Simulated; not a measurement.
The calculation used an electronic-structure code, DFT PBE, scalar-relativistic, plane waves, PAW. Settings: cutoff 420 eV, Γ-centred meshes spaced at most about 0.3 Å⁻¹, and about 0.25 Å⁻¹ or finer for metals (2π included), Gaussian smearing. No spin polarisation.

Each guess is relaxed in cell and atoms at zero pressure, on a coarse mesh first where it starts far from rest and then on a converged one. The steps can't lower the symmetry of the start, but it can rise. Energies are static (0 K, no zero-point motion).

Two unrelaxed guesses for GePt:

A.

```
Ge Pt
1.0
     4.19142    0.00000    0.00000
    -2.09571    3.62988    0.00000
     0.00000    0.00000    4.51733
Ge Pt
2 2
Cartesian
  0.0000 2.4199 0.0000
  2.0957 1.2099 0.0000
  0.0000 2.4199 2.2587
  2.0957 1.2099 2.2587
```

B.

```
Ge Pt
1.0
     0.00000    2.57877    2.57877
     2.57877    0.00000    2.57877
     2.57877    2.57877    0.00000
Ge Pt
1 1
Direct
  0.50000 0.50000 0.50000
  0.00000 0.00000 0.00000
```

Task: Where do they end, and which end is lower?

Result: B ends lower, by 0.35 eV/atom. A: P6/mmm at 17.2 Å³/atom → P6/mmm at 21.9 Å³/atom; B: Fm-3m at 17.1 Å³/atom → Fm-3m (rock salt type) at 17.7 Å³/atom. Counting Ge atoms around Pt (those within 1.25 times the shortest such distance or 1.15 times the sum of covalent radii), the end of A has Pt 2 and the end of B has Pt 6. The end of A holds Ge–Ge nets (shortest 2.61 Å); in the end of B the shortest Ge–Ge distance is 3.69 Å. End of A. Conventional cell: a = 4.526 Å, c = 4.949 Å. Ge has 2 Pt at 2.47 Å and 3 Ge at 2.61 Å; Pt is surrounded by 2 Ge at 2.47 Å and 3 Pt at 2.61 Å. End of B. Conventional cell: a = 5.212 Å. Ge is surrounded by 6 Pt at 2.61 Å; Pt is surrounded by 6 Ge at 2.61 Å.

Ends held by symmetry can be saddle points. Neither end is the lowest form computed: that has the MnP type, space group Pnma (No. 62), is reached from a cell as deposited in COD and lies 266 meV/atom below the better end. These runs have no spin–orbit coupling, which can matter for Pt. Some structure types and database cells were kept out of the candidates from the start, so a known form may be missing.
